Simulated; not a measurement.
# GaN (P6_3mc), ideal shear of a crystal plane

Level of theory: DFT r2SCAN, scalar-relativistic, plane waves, PAW. The runs took a 500 eV cutoff, a Γ-centred 10×10×3 mesh and Gaussian smearing (0.05 eV). No spin polarisation. Energies are free energies at this smearing, counted from the undisturbed cell; pressure is positive in compression.

The starting cell (relaxed at this level):

```xyz
8
Lattice="-3.1831 0.0000 0.0000 -1.5915 -2.7566 0.0000 0.0000 0.0000 10.3672" Properties=species:S:1:pos:R:3 pbc="T T T"
Ga   -1.5915   -0.9189    1.6153
Ga   -1.5915   -0.9189    6.7989
Ga   -3.1831   -1.8378    9.3907
Ga   -3.1831   -1.8378    4.2071
N    -1.5915   -0.9189    8.7519
N    -1.5915   -0.9189    3.5683
N    -3.1831   -1.8378    0.9765
N    -3.1831   -1.8378    6.1601
```

The cut lies on the cell's a–b face, a (0 0 1) plane (indices in the standard cell, whose axes needn't be the Cartesian ones shown) of area 8.77 Å², between layers 1.95 Å apart. Vector c is tilted by f times 1·a + 0·b (length 3.183 Å) with the atoms' Cartesian places fixed: one unrelaxed fault a cell. The traction is dγ/du, the slope of γ against the slip u in Å. Some rows repeat others by symmetry and weren't run.

| f | γ (mJ/m²) | traction (GPa) |
| --- | --- | --- |
| 0.0000 | 0 | 0.0 |
| 0.1000 | 179 | 11.3 |
| 0.2000 | 714 | 21.9 |
| 0.3000 | 1512 | 26.7 |
| 0.4000 | 2281 | 19.3 |
| 0.5000 | 2609 | 0.0 |
| 0.6000 | 2281 | -19.3 |
| 0.8000 | 714 | -21.9 |

Task: Read off the first barrier and the stress needed to climb it, and compare with Frenkel's sinusoid.

Result: The first sampled maximum lies at f = 0.500, a slip of 1.59 Å, with γ ≈ 2609 mJ/m², which stands in for the unstable fault energy γ_us, and the steepest sampled slope before it is 26.7 GPa. A sinusoid γ = γ_us sin²(πu/λ) with its maximum there has λ = 3.18 Å and a largest slope πγ_us/λ = 25.8 GPa (1 mJ/m² per Å = 0.01 GPa). The stand-in is too high: the stress and forces give a traction of 6.3 GPa across the line at this point, so it is no saddle, and slip that bends off the line crosses lower.

Task: Is there a metastable fault on this line?

Result: Apart from points where γ returns to about zero, no local minimum shows among the samples, so at this sampling the line offers no fault for a dislocation to split on; a fault can still lie off the line.

The cut is rigid; relaxing the faces lowers these energies and usually the stresses.

Cost: 6 runs of about 13 core-minutes in all, on Arm Neoverse V2 (shared hosts).